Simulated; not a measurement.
CrN: a run of the program with trial settings.

```yaml
crystal:
  lattice:
    - [0.0, 2.0954275524, 2.0954275524]
    - [2.0954275524, 0.0, 2.0954275524]
    - [2.0954275524, 2.0954275524, 0.0]
  atoms:
    - { symbol: Cr, position: [0.0, 0.0, 0.0] }
    - { symbol: "N", position: [0.5, 0.5, 0.5] }
basis:
  ecutwfc: 420
kpoints:
  mp_grid: { grid: [2, 2, 2] }
hamiltonian:
  xc: pbe
  dispersion: none
scf:
  occupations: { method: gaussian, width: 0.1 }
output:
  forces: true
  stress: true
  eigenvalues: true
magnetization:
  spin_polarized: true
  initial_magnetization: 3.0
  spin_locking: { lock_magnetization: hard }
```

Command:

```bash
dft run input.yaml --threads 1 --pin off --max-ram 1331MiB --backend cpu --events-out ev --progress --plain --runs-dir out
```

From the log (HF is the Harris–Foulkes energy, dr2 the density residual in eV):

```text
Warning: output.stress: scf.convergence.dr2_threshold = 1e-7 eV (the SCF's general default) is looser than the 2e-10 eV advised for a printed stress (1e-10 eV for each atom of the cell: 2). What an SCF threshold leaves in a stress goes as its square root …
Pseudopotential: Cr, paw, valence charge 14, recommended cutoff 420 eV (normal)
Pseudopotential: N, paw, valence charge 5, recommended cutoff 420 eV (normal)
Crystal: 2 atoms, lattice volume = 18.401 Å³
Basis set: ecut = 420 eV, 339 PW (Γ), exchange–correlation on 40×40×40 points (8 copies of the dense FFT grid, shifted against one another)
Bands: 15, of which v1, the nominal top of the filled ones, is band 10 counted from 1 (9 counted from 0)
Symmetry: 48 space group operations
Space group: Fm-3m (ITA 225), of the structure as read, at distance tolerance 2.6e-5 Å
k-points: 3 of 8
Initial density: superposition of atomic densities
Starting moments: Σ|m| = 3 μB on 2 of 2 sites
SCF iter   1: HF=-3759.042821 eV  Δρ=1.39e-1 (↑1.10e-1 ↓1.39e-1) dr2=3.28e-1  dr2_m=2.55e0  M=3.000 μB ∫|m|=3.000 μB
SCF iter   2: HF=-3759.964542 eV  Δρ=9.76e-2 (↑8.59e-2 ↓9.76e-2) dr2=1.01e-1  dr2_m=1.39e0  M=3.000 μB ∫|m|=3.000 μB
SCF iter   3: HF=-3761.418595 eV  Δρ=1.98e-2 (↑1.98e-2 ↓1.66e-2) dr2=2.02e-1  dr2_m=1.11e-3  M=3.000 μB ∫|m|=3.004 μB
SCF iter   4: HF=-3761.384639 eV  Δρ=2.62e-3 (↑2.62e-3 ↓1.27e-3) dr2=9.93e-4  dr2_m=1.08e-4  M=3.000 μB ∫|m|=3.005 μB
   ...
SCF iter   7: HF=-3761.385794 eV  Δρ=3.13e-5 (↑3.13e-5 ↓1.12e-5) dr2=1.36e-7  dr2_m=2.90e-8  M=3.000 μB ∫|m|=3.005 μB
SCF iter   8: HF=-3761.385795 eV  Δρ=1.64e-6 (↑1.64e-6 ↓1.20e-6) dr2=3.01e-10  dr2_m=1.67e-10  M=3.000 μB ∫|m|=3.005 μB
SCF iter   9: F=-3761.385795 eV  HF=-3761.385795 eV  Δρ=2.00e-7 (↑2.00e-7 ↓9.88e-8) dr2=2.87e-12  dr2_m=3.07e-12  M=3.000 μB ∫|m|=3.005 μB
SCF 1 converged in 9 iterations: F = -3761.385795 eV  dr2 = 2.87e-12
SCF converged after 9 iterations
Stability checked in part: among states of this total moment the steps that led to this state did not find it unstable. No probe was made; neither looks for a lower state of another moment (fixed_total_moment; see scf.lower_state_search)
Magnetization: 3.0000 μB (11.0000 up, 8.0000 down)
Absolute magnetization: 3.0048 μB (∫|ρ↑−ρ↓|, with the PAW one-centre terms)
Per-site moments (μB) at R_I (Å): [(2.3535, 0.8643), (0.2421, 0.8643)]
Free energy (F): -3761.385795 eV
E sigma→0 (E₀):  -3761.379139 eV
Entropy (-TS):   -0.013311 eV (-6.656 meV/atom)
Fermi energy:    15.715650 (↑ 16.496018, ↓ 14.935281) eV
--- Forces (eV/Å), atoms counted from 1 ---
  atom   1  Cr     0.00000000    -0.00000000     0.00000000
  atom   2  N      0.00000000     0.00000000    -0.00000000
--- Stress (GPa, compression-positive) ---
       -0.010594      -0.000000       0.000000
       -0.000000      -0.010594      -0.000000
        0.000000      -0.000000      -0.010594
  P = ⅓ Tr σ = -0.0106 GPa (-0.106 kbar)
```

These settings were drawn at random to show what each does; none of the numbers is a converged property of the crystal.

Of two timed runs behind this (PBE single point; inputs of 2 atoms), the shorter took 2.2 s of wall time and the longer 4 s, on one thread (processor not recorded). The program was a development build.
